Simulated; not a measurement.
ZnS: from supercell energies to defect levels (N interstitial)

All numbers below come from DFT PBE, scalar-relativistic, plane waves, PAW. Run with 420 eV cutoff, 2×2×2 k-mesh, Gaussian smearing of 0.01 eV, collinear spin in charge 0, -2 alone.

Host crystal, relaxed:

```
Zn S
1.0
     0.00000    2.72115    2.72115
     2.72115    0.00000    2.72115
     2.72115    2.72115    0.00000
Zn S
1 1
Direct
  0.00000 0.00000 0.00000
  0.25000 0.25000 0.25000
```

The N interstitial was set at (0.500, 0.500, 0.500) of the host cell, in a supercell of 32 sites (645 Å³), relaxed at fixed cell in each charge q. The host's Kohn–Sham gap is 2.02 eV and its static dielectric constant 9.4 (mean). For each charge: the supercell's free energy over the neutral one with q electrons exchanged at the valence band top, F(q) − F(0) + qE_v; the image-charge term; and the term that aligns the potential far from the defect with the host's.

| q | F(q) − F(0) + qE_v (eV) | image charge (eV) | alignment (eV) |
| --- | --- | --- | --- |
| 0 | 0.000 | 0.000 | 0.000 |
| -1 | 2.274 | 0.257 | -0.119 |
| -2 | 3.320 | 1.027 | -0.295 |

**Question.** Add the terms and find the levels between neighbouring charges, ε(q/q′) = [A(q′) − A(q)]/(q − q′), with and without the two corrections.

**Answer.** A(q): 0.000 eV for 0, 2.412 eV for -1, 4.052 eV for -2.
```tsv
level	corrected (eV over E_v)	uncorrected (eV)
(0/-1)	2.41	2.27
(-1/-2)	1.64	1.05
```

As a check, a point charge in a simple cubic cell of this volume has q²αe²/(2εL) = 0.252 q² eV (e² = 14.40 eV Å, α = 2.837, L = 8.64 Å); the shape of the real cell can change it somewhat. The term grows as q², so it pushes donor levels down and acceptor levels up. The program doubts the alignment for q = -1, -2, so levels beside it are uncertain by about that term.

**Question.** Which of these charges is lowest with the Fermi level at the valence band top, at mid-gap and at the conduction band bottom?

**Answer.** The line A(q) + qE_F that lies lowest gives the charge: 0 at E_F = 0.00 eV, 0 at E_F = 1.01 eV, 0 at E_F = 2.02 eV. The level (0/-1) lies above (-1/-2), so charge -1 is never the lowest: a negative-U pattern, with a direct (0/-2) level at 2.03 eV, outside this gap. (0/-1) falls outside this Kohn–Sham gap, so the change of charge isn't reached within it; the real gap is usually wider and may hold a localised level, while a level that comes from a carrier in the host's bands only marks the band edge and moves with it. In charge -1, -2 the cell has partly filled levels, from a carrier spread over the host's bands, a defect level that the small cell broadens into a band, or a degenerate defect level that the symmetric start can't split, so the levels beside it are doubtful. Charges beyond those computed could lie lower near the band edges.

**Question.** The neutral defect forms at 6.33 eV with atoms taken from and returned to the elements. What are the formation energies at those three Fermi levels, and what share of sites would hold the defect at 1200 K with E_F at mid-gap, if the host still stood at that temperature?

**Answer.** E_f = E_f(0) + A(q) + qE_F = 6.33, 6.33, 6.33 eV. In the dilute limit the share is exp(−E_f/k_BT) = exp(−6.327/0.1034) = 2.7×10⁻²⁷, leaving out degeneracy and vibrational entropy. This is the N-rich limit; a poorer supply of N, or a competing compound of it, raises E_f. The small cell and the narrow Kohn–Sham gap leave errors of tenths of an eV or more, which change the share by orders of magnitude.

Cost: 4 runs of about 16 core-minutes in all, on Arm Neoverse V2 (shared hosts).